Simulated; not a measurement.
ThAs:

```
Th As
1.0
     0.00000    2.98600    2.98600
     2.98600    0.00000    2.98600
     2.98600    2.98600    0.00000
Th As
1 1
Direct
  0.00000 0.00000 0.00000
  0.50000 0.50000 0.50000
```

Program: an electronic-structure code. Alike in all runs: task band structure; potentials or basis built-in PAW; cell as given; smearing fermi-dirac 0.05 eV. Hardware: 2 threads of AMD EPYC 7R43 64-Core Processor (Zen 3) (shared host).

Problem. Order these runs on this cell by their wall time, lowest first.
A. level r2SCAN; spin off; k mesh 8 × 8 × 8; cutoff (eV) 500
B. level LDA; spin SOC, no magnetisation; k mesh 6 × 6 × 6; cutoff (eV) 420
C. level LDA; spin off; k mesh 6 × 6 × 6; cutoff (eV) 420

Solution. C (2.4 s), A (6.2 s), B (21 s).

Caveats: the magnetic or orbital state may not be the lowest (some runs).
